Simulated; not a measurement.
## H₂O on several surfaces: where does it stick?

Plane-wave DFT, PBE, scalar-relativistic PAW potentials, cutoff 420 eV, no spin-orbit coupling; no spin polarisation. One H₂O on the relaxed slab of each surface, relaxed from 2 starts; the lowest end is kept. E_ads counts from the clean slab and the free molecule, negative is bound, no zero-point or thermal terms.

| surface | area per molecule (Å²) | slab thickness (Å) |
| --- | --- | --- |
| CaF₂ (Fm-3m)(111), top plane F | 53 | 8.0 |
| ZnSe (F-43m)(110), top plane ZnSe | 46 | 6.1 |
| ZrC (Fm-3m)(111), top plane C | 38 | 6.8 |
| TaN (P-6m2)(101), top plane N | 46 | 6.1 |

Question: Order the surfaces by binding, and say what becomes of the molecule.

Answer:
```tsv
surface	E_ads (eV)	ends as	lowest atom over the slab (Å)
ZrC (Fm-3m)(111), top plane C	-7.26	H + H + O	0.42
TaN (P-6m2)(101), top plane N	-0.77	one piece	1.74
ZnSe (F-43m)(110), top plane ZnSe	-0.58	one piece	1.08
CaF₂ (Fm-3m)(111), top plane F	-0.45	one piece	1.25
```

Question: What does that mean for selective growth or etching at 600 K?

Answer: Where it stays in one piece the residence time is τ = 10⁻¹³ s × exp(−E_ads/k_BT): TaN (P-6m2)(101), top plane N 10^-7 s, ZnSe (F-43m)(110), top plane ZnSe 10^-8 s, CaF₂ (Fm-3m)(111), top plane F 10^-9 s. Where it came apart without a barrier in the relaxation, the energy is that of a reaction, and the way back is recombination. The spread of 6.81 eV between the strongest and the weakest surface is 132 k_BT, which favours ZrC (Fm-3m)(111), top plane C. Selectivity in a process also hangs on barriers, coverage, defects and the groups that really cover the surface; few starts were tried, so lower ends can exist, and without a dispersion term weak binding is underestimated by some tenths of an eV.

Spin-orbit coupling, left out, matters for the members with heavy elements. Slabs are thin, meshes coarse (errors of a tenth or two of an eV), and their faces ideal or simply closed, not reconstructed as in a reactor.

Cost: about 460 core-minutes for the runs cited, on Arm Neoverse V1, Intel Xeon 6975P-C (Granite Rapids), Arm Neoverse V2 (shared hosts).